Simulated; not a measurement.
Magnetic states of Li3Ni2SbO6

```xyz
12
Lattice="2.5914 -4.4839 0.0000 2.5914 4.4839 0.0000 -1.7382 0.0000 4.8561" Properties=species:S:1:pos:R:3 pbc="T T T"
Li    1.7223   -3.0132    2.4280
Li    1.7223    3.0132    2.4280
Li    1.7223    0.0000    2.4280
Ni    2.5914   -1.4913    0.0000
Ni    2.5914    1.4913    0.0000
Sb    0.0000    0.0000    0.0000
O     3.5575    0.0000    1.1120
O    -0.1129    0.0000    3.7440
O     0.8875    1.4393    1.1086
O     2.5571    1.4393    3.7474
O     2.5571   -1.4393    3.7474
O     0.8875   -1.4393    1.1086
```

Computed with plane-wave PAW DFT: r2SCAN with U_eff = 2.5 eV on Ni d (all-electron-ortho-atomic projectors), 500 eV cutoff, 5×5×5 Γ-centred mesh, fermi-dirac occupations of width 0.050 eV. The atoms are fixed and numbered as listed; spin is collinear, without spin-orbit coupling.

Different starts of the self-consistent cycle ended in different solutions. Their moments in μB:

```csv
state,Ni4,Ni5,other atoms together,size of the net moment a cell
A,0.00,0.00,0.00,0.00
B,1.68,-1.68,0.00,0.00
C,1.68,1.68,0.52,4.00
```

Site moments are taken in small spheres that don't touch (radius about 0.4 of the atom's shortest bond), so those of the magnetic atoms read low, and they needn't add up to the net moment. State A was run without spin polarisation.

Task: What is the order in energy at zero smearing?

Result: State C (parallel moments) comes first by a margin too small to trust; B (antiparallel, compensated) lies 0.7 meV above it, A (without moments) lies 394 meV above it, all counted an atom of the cell. The two lowest differ by only 4.2 meV for each atom with a column above, which mesh or functional could overturn.

Task: Which states have a gap on the mesh, and what pressure does each exert on this cell?

Result: A: no gap, -1.0 GPa; B: gap 3.47 eV, 0.3 GPa; C: gap 3.22 eV, 0.3 GPa (positive in compression).

Task: What does magnetism gain here?

Result: 394 meV an atom of the cell, or 2366 meV for each Ni atom, against state A, which has none. A run without spin would miss this and give wrong energies and forces. That state isn't the paramagnet, which keeps its moments, so this is no ordering energy, and a U raises it further by its penalty on part-filled orbitals.

The cell is that of a Crystallography Open Database entry, unchanged.

Caveats: only orders that fit this cell and collinear spins were tried, so the true order may need a larger cell or canted moments; atoms and cell are not relaxed, and each state would relax in its own way; the U is a value in common use, not computed for this crystal; the k mesh is coarse, so differences of a few meV are uncertain where a state is a metal; one start a pattern, so a lower state of the same pattern may exist; the atoms stand off equilibrium, with forces up to 0.7 eV/Å.
